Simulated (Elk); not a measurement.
# KI (Fm-3m) in Elk: a series of runs

The runs below take KI through band structure, with PBEsol, TB-mBJ.

All numbers are computed with Elk 11.2.3 (patched build); they aren't measurements. Logs are shortened: lines on timing, memory, paths and dates and some standing lists are left out, and cuts for length are marked.

**The experiment to reproduce.**

A printed reference work, monograph reports, for a bulk crystal of KI: band gap 6.32 eV.

The runs below are set against these values where they give the same quantity.

**1. The structure**

It takes space group Fm-3m (No. 225, cubic). The conventional cell has a = 7.066 Å, b = 7.066 Å, c = 7.066 Å, α = 90.00°, β = 90.00°, γ = 90.00°. Around I (site symmetry m-3m) lie 6 K at 3.53 Å. K (site symmetry m-3m) is surrounded by 6 I at 3.53 Å.

**2. Band structure, PBEsol**

elk.in reads:

```
tasks
  0
  21

xctype
  22

rgkmax
  8.0

gmaxvr
  14.0

lmaxapw
  9

lmaxo
  8

nrmtscf
  1.5

nempty
  8

epspot
  1e-06

epsengy
  1e-05

maxscl
  120

stype
  3

swidth
  0.001837466

tforce
  .true.

plot1d
  10 80
  0.0 0.0 0.0
  0.5 0.0 0.5
  0.5 0.25 0.75
  0.375 0.375 0.75
  0.0 0.0 0.0
  0.5 0.5 0.5
  0.625 0.25 0.625
  0.5 0.25 0.75
  0.5 0.5 0.5
  0.375 0.375 0.75

sppath
  './'

avec
  0.00000000000 6.67597720992 6.67597720992
  6.67597720992 0.00000000000 6.67597720992
  6.67597720992 6.67597720992 0.00000000000

atoms
  2
  'I.in'
  1
  0.5000000000 0.5000000000 0.5000000000   0.000 0.000 0.000
  'K.in'
  1
  0.0000000000 0.0000000000 0.0000000000   0.000 0.000 0.000

ngridk
  7 7 7
```

I.in reads:

```
 'I'                                        : spsymb
 'iodine'                                   : spname
  -53.0000                                  : spzn
   231332.6972                              : spmass
  0.274721E-06    2.6000    38.8784    600    : rminsp, rmt, rmaxsp, nrmt
  17                                        : nstsp
   1   0   1   2.00000  T                   : nsp, lsp, ksp, occsp, spcore
   2   0   1   2.00000  T
   2   1   1   2.00000  T
   2   1   2   4.00000  T
   3   0   1   2.00000  T
   3   1   1   2.00000  T
   3   1   2   4.00000  T
   3   2   2   4.00000  T
   3   2   3   6.00000  T
   4   0   1   2.00000  T
   4   1   1   2.00000  T
   4   1   2   4.00000  T
   4   2   2   4.00000  F
   4   2   3   6.00000  F
   5   0   1   2.00000  F
   5   1   1   2.00000  F
   5   1   2   3.00000  F
   1                                        : apword
    0.1500   0  F                           : apwe0, apwdm, apwve
   0                                        : nlx
   5                                        : nlorb
   0   2                                    : lorbl, lorbord
    0.1500   0  F                           : lorbe0, lorbdm, lorbve
    0.1500   1  F
   1   2                                    : lorbl, lorbord
    0.1500   0  F                           : lorbe0, lorbdm, lorbve
    0.1500   1  F
   2   2                                    : lorbl, lorbord
    0.1500   0  F                           : lorbe0, lorbdm, lorbve
    0.1500   1  F
   2   2                                    : lorbl, lorbord
    0.1500   0  F                           : lorbe0, lorbdm, lorbve
   -1.8184   0  T
   0   2                                    : lorbl, lorbord
    0.1500   0  F                           : lorbe0, lorbdm, lorbve
   -0.6456   0  T
```

K.in reads:

```
 'K'                                        : spsymb
 'potassium'                                : spname
  -19.0000                                  : spzn
   71271.84090                              : spmass
  0.458831E-06    2.4000    60.4167    500    : rminsp, rmt, rmaxsp, nrmt
   8                                        : nstsp
   1   0   1   2.00000  T                   : nsp, lsp, ksp, occsp, spcore
   2   0   1   2.00000  T
   2   1   1   2.00000  T
   2   1   2   4.00000  T
   3   0   1   2.00000  F
   3   1   1   2.00000  F
   3   1   2   4.00000  F
   4   0   1   1.00000  F
   1                                        : apword
    0.1500   0  F                           : apwe0, apwdm, apwve
   0                                        : nlx
  5    : nlorb
   0   2                                    : lorbl, lorbord
    0.1500   0  F                           : lorbe0, lorbdm, lorbve
    0.1500   1  F
   1   2                                    : lorbl, lorbord
    0.1500   0  F                           : lorbe0, lorbdm, lorbve
    0.1500   1  F
   0   2                                    : lorbl, lorbord
    0.1500   0  F                           : lorbe0, lorbdm, lorbve
   -1.2928   0  T
   1   2                                    : lorbl, lorbord
    0.1500   0  F                           : lorbe0, lorbdm, lorbve
   -0.6889   0  T
   2   2
    0.3000   0  F
    0.3000   1  F
```

Potentials or basis: APW+lo.

Started as:

```bash
$ OMP_NUM_THREADS=2 elk
```

INFO.OUT:

```text
┌─────────────────────────┐
│ Elk code version 11.2.3 │
└─────────────────────────┘

All units are atomic (Hartree, Bohr, etc.)

┌─────────────────────────────────────────────────┐
│ Ground-state run starting from atomic densities │
└─────────────────────────────────────────────────┘

Lattice vectors :
   0.000000000       6.675977210       6.675977210
   6.675977210       0.000000000       6.675977210
   6.675977210       6.675977210       0.000000000

Reciprocal lattice vectors :
 -0.4705816924      0.4705816924      0.4705816924
  0.4705816924     -0.4705816924      0.4705816924
  0.4705816924      0.4705816924     -0.4705816924

Unit cell volume      :    595.0788732
Brillouin zone volume :   0.4168358593

Muffin-tin inner radius fraction :   0.1000000000E-01

Nuclei treated as point charges

Species : 1 (I)
 parameters loaded from : I.in
 name : iodine
 nuclear charge    :   -53.00000000
 electronic charge :    53.00000000
 atomic mass :    231332.6972
 muffin-tin radius :    2.600000000
 number of radial points in muffin-tin :    897
 inner part over the whole radius :   0.9918220294E-02
 number on inner part of muffin-tin    :    646
 approximate nuclear radius :   0.9002358621E-04
 number of mesh points to nuclear radius :    338
 atomic positions (lattice), magnetic fields (Cartesian) :
  1 :   0.00000000  0.00000000  0.00000000    0.00000000  0.00000000  0.00000000

Species : 2 (K)
 parameters loaded from : K.in
 name : potassium
 nuclear charge    :   -19.00000000
 electronic charge :    19.00000000
 atomic mass :    71271.84090
 muffin-tin radius :    2.400000000
 number of radial points in muffin-tin :    749
 inner part over the whole radius :   0.9995722189E-02
 number on inner part of muffin-tin    :    532
 approximate nuclear radius :   0.6514746337E-04
 number of mesh points to nuclear radius :    254
 atomic positions (lattice), magnetic fields (Cartesian) :
  1 :   0.50000000  0.50000000  0.50000000    0.00000000  0.00000000  0.00000000

Total number of atoms per unit cell :    2
Total muffin-tin volume :    131.5280124
 ratio of muffin-tin to unit cell volume :   0.2210261838

Spin treatment :
 spin-unpolarised

Number of Bravais lattice symmetries :   48
Number of crystal symmetries         :   48
Crystal has inversion symmetry
Real symmetric eigensolver will be used

[... 89 lines left out ...]
 muffin-tins (core leakage)
  species : 1 (I)
   atom 1                    :    51.04632663     (  0.2038816736E-03)
  species : 2 (K)
   atom 1                    :    17.54866883     ( -0.6276140407E-06)
 total in muffin-tins        :    68.59499546
 total calculated charge     :    71.99979651
 total charge                :    72.00000000
 error                       :   0.2034908073E-03

┌─────────────────┐
│ Loop number : 2 │
└─────────────────┘

Energies :
 Fermi                       :    -0.53749127846927E-01
 sum of occupied eigenvalues :     -4694.3088467840
 electron kinetic            :      8144.6314341389
 core electron kinetic       :      7920.6037410941
 Coulomb                     :     -15653.266937913
 Coulomb potential           :     -12556.964703619
 nuclear-nuclear             :     -626.45266299339
 electron-nuclear            :     -17504.359777244
 Madelung                    :     -9374.7845861031
 xc potential                :     -281.97557730408
 exchange                    :     -207.20146226129
 correlation                 :     -4.1088985555266
 electron entropic           :    -0.42387066904485E-11
 total energy                :     -7719.9458645905
[... 9 lines left out ...]
Charges :
 core                        :    46.00000000
 valence                     :    26.00000000
 interstitial                :    3.405618015
 muffin-tins (core leakage)
  species : 1 (I)
   atom 1                    :    51.04529633     (  0.2038736139E-03)
  species : 2 (K)
   atom 1                    :    17.54908566     ( -0.6276260862E-06)
 total in muffin-tins        :    68.59438198
 total calculated charge     :    71.99979652
 total charge                :    72.00000000
 error                       :   0.2034836313E-03

RMS change in Kohn-Sham potential (target) :   0.1869103318     (  0.1000000000E-05)
Absolute change in total energy (target)   :    2.037752387     (  0.1000000000E-04)

[... 12 loops left out; their totals and residuals stand in TOTENERGY.OUT and RMSDVS.OUT ...]

┌──────────────────┐
│ Loop number : 15 │
└──────────────────┘

Energies :
 Fermi                       :     0.43874441005797E-01
 sum of occupied eigenvalues :     -4687.7847418961
 electron kinetic            :      8147.1026171814
 core electron kinetic       :      7921.9683378571
 Coulomb                     :     -15653.326324595
 Coulomb potential           :     -12557.263863981
 nuclear-nuclear             :     -626.45266299339
 electron-nuclear            :     -17504.074499495
 Madelung                    :     -9374.6943926042
 xc potential                :     -277.62349509600
 exchange                    :     -207.20566049491
 correlation                 :     -4.1089998310617
 electron entropic           :    -0.42152591726839E-11
 total energy                :     -7717.5383677395
[... 9 lines left out ...]
Charges :
 core                        :    46.00000000
 valence                     :    26.00000000
 interstitial                :    3.437916406
 muffin-tins (core leakage)
  species : 1 (I)
   atom 1                    :    50.98317133     (  0.2015070581E-03)
  species : 2 (K)
   atom 1                    :    17.57891226     ( -0.6277862639E-06)
 total in muffin-tins        :    68.56208359
 total calculated charge     :    71.99979871
 total charge                :    72.00000000
 error                       :   0.2012909529E-03

RMS change in Kohn-Sham potential (target) :   0.1158042990E-07 (  0.1000000000E-05)
Absolute change in total energy (target)   :   0.9928701729E-05 (  0.1000000000E-04)

Convergence targets achieved

┌──────────────────┐
│ Loop number : 16 │
└──────────────────┘

Energies :
 Fermi                       :     0.43874440948585E-01
 sum of occupied eigenvalues :     -4687.7847418958
 electron kinetic            :      8147.1026172859
 core electron kinetic       :      7921.9683380871
 Coulomb                     :     -15653.326324704
 Coulomb potential           :     -12557.263864155
 nuclear-nuclear             :     -626.45266299339
 electron-nuclear            :     -17504.074499530
 Madelung                    :     -9374.6943926268
 xc potential                :     -277.62349502708
 exchange                    :     -207.20566049418
 correlation                 :     -4.1089998307481
 electron entropic           :    -0.42152591726839E-11
 total energy                :     -7717.5383677432
[... 9 lines left out ...]
Charges :
 core                        :    46.00000000
 valence                     :    26.00000000
 interstitial                :    3.437916407
 muffin-tins (core leakage)
  species : 1 (I)
   atom 1                    :    50.98317133     (  0.2015070587E-03)
  species : 2 (K)
   atom 1                    :    17.57891226     ( -0.6277861324E-06)
 total in muffin-tins        :    68.56208359
 total calculated charge     :    71.99979871
 total charge                :    72.00000000
 error                       :   0.2012909535E-03

┌──────────────────────────────┐
│ Self-consistent loop stopped │
└──────────────────────────────┘

Warning : core states of species 1 leak from the muffin-tin :   0.2015070587E-03

Wrote STATE.OUT

Warning : forces can be off the total's slope at a low rgkmax or by a GGA

Forces :
 species :    1 (I)
  atom :    1
   Hellmann-Feynman          :     0.00000000   -0.00000000    0.00000000
   IBS                       :    -0.00000000    0.00000000   -0.00000000
   total force               :    -0.00000000   -0.00000000   -0.00000000
   total magnitude           :     0.00000000
 species :    2 (K)
  atom :    1
   Hellmann-Feynman          :    -0.00000000    0.00000000    0.00000000
   IBS                       :     0.00000000   -0.00000000   -0.00000000
   total force               :     0.00000000    0.00000000    0.00000000
   total magnitude           :     0.00000000
```

Wall time 17 s (2 threads of Arm Neoverse V1, shared host); peak memory 0.13 GiB.

What came out:

```
Free energy             : -210004.9174 eV
Band gap on the k mesh  : 3.83 eV, direct
Band gap along the path : 3.83 eV, direct
```

Levels at the corners of the path, in eV from the valence-band top:
```
point  band 10  band 11  band 12  band 13  band 14  band 15  band 16  band 17
    Γ   -10.55     0.00     0.00     0.00     3.83     6.45     6.45     6.45
    X   -10.40    -1.01    -0.37    -0.37     4.85     5.69     8.08     8.66
    W   -10.34    -0.74    -0.74    -0.61     6.38     6.38     6.58     8.10
    K   -10.34    -0.87    -0.77    -0.39     5.52     6.57     7.52     8.21
    Γ   -10.55     0.00     0.00     0.00     3.83     6.45     6.45     6.45
    L   -10.25    -1.34    -0.34    -0.34     5.40     7.62     8.09     8.09
    U   -10.34    -0.87    -0.77    -0.39     5.52     6.57     7.52     8.21
    W   -10.34    -0.74    -0.74    -0.61     6.38     6.38     6.58     8.10
    L   -10.25    -1.34    -0.34    -0.34     5.40     7.62     8.09     8.09
    K   -10.34    -0.87    -0.77    -0.39     5.52     6.57     7.52     8.21
```

Caveat: spin-orbit coupling is left out, which moves the levels of the heavy elements; some core charge leaks from the spheres.

**3. Band structure, TB-mBJ**

Changes to elk.in since step 2:

```diff
@@ -5,3 +5,3 @@
 xctype
-  22
+  100 208 12
 
@@ -25,5 +25,2 @@
 
-epspot
-  1e-06
-
 epsengy
@@ -40,3 +37,9 @@
 
-tforce
+mixtype
+  1
+
+beta0
+  0.15
+
+metagga
   .true.
```

I.in is that of step 2.

K.in is that of step 2.

Potentials or basis: APW+lo.

Started as:

```bash
$ OMP_NUM_THREADS=2 elk
```

Wall time 78 s (2 threads of Arm Neoverse V1, shared host); peak memory 0.2 GiB.

It converged, with:

| Quantity | Value |
| --- | --- |
| Band gap on the k mesh | 5.84 eV, direct |
| Band gap along the path | 5.84 eV, direct |

Levels at the corners of the path, in eV from the valence-band top:
| point | band 9 | band 10 | band 11 | band 12 | band 13 | band 14 | band 15 | band 16 | band 17 | band 18 |
| --- | --- | --- | --- | --- | --- | --- | --- | --- | --- | --- |
| Γ | -12.29 | -10.20 | 0.00 | 0.00 | 0.00 | 5.84 | 7.60 | 7.60 | 7.60 | 7.94 |
| X | -12.30 | -10.07 | -0.78 | -0.29 | -0.29 | 6.28 | 7.24 | 8.69 | 9.50 | 10.46 |
| W | -12.31 | -10.03 | -0.56 | -0.56 | -0.46 | 7.73 | 7.73 | 7.88 | 9.23 | 9.77 |
| K | -12.30 | -10.04 | -0.66 | -0.57 | -0.31 | 6.93 | 7.96 | 8.94 | 9.15 | 9.33 |
| Γ | -12.29 | -10.20 | 0.00 | 0.00 | 0.00 | 5.84 | 7.60 | 7.60 | 7.60 | 7.94 |
| L | -12.29 | -9.99 | -1.00 | -0.27 | -0.27 | 7.01 | 9.09 | 9.09 | 9.11 | 9.79 |
| U | -12.30 | -10.04 | -0.66 | -0.57 | -0.31 | 6.93 | 7.96 | 8.94 | 9.15 | 9.33 |
| W | -12.31 | -10.03 | -0.56 | -0.56 | -0.46 | 7.73 | 7.73 | 7.88 | 9.23 | 9.77 |
| L | -12.29 | -9.99 | -1.00 | -0.27 | -0.27 | 7.01 | 9.09 | 9.09 | 9.11 | 9.79 |
| K | -12.30 | -10.04 | -0.66 | -0.57 | -0.31 | 6.93 | 7.96 | 8.94 | 9.15 | 9.33 |

Caveat: this is a model potential without an energy functional, so only levels have meaning; spin-orbit coupling is left out, which moves the levels of the heavy elements; some core charge leaks from the spheres.

**4. Comparison with measurements**

Step 2. Measured gap of KI: 6.32 eV (a printed reference work, monograph). This calculation gives 3.83 eV (-2.49 eV). Spin-orbit coupling on I is left out. The value is that of PBEsol, without temperature or zero-point motion. Semilocal functionals fall short of measured gaps as a rule.

Step 3. Measured gap of KI: 6.32 eV (a printed reference work, monograph). This calculation gives 5.84 eV (-0.48 eV). Spin-orbit coupling on I is left out. The value is that of TB-mBJ, without temperature or zero-point motion.
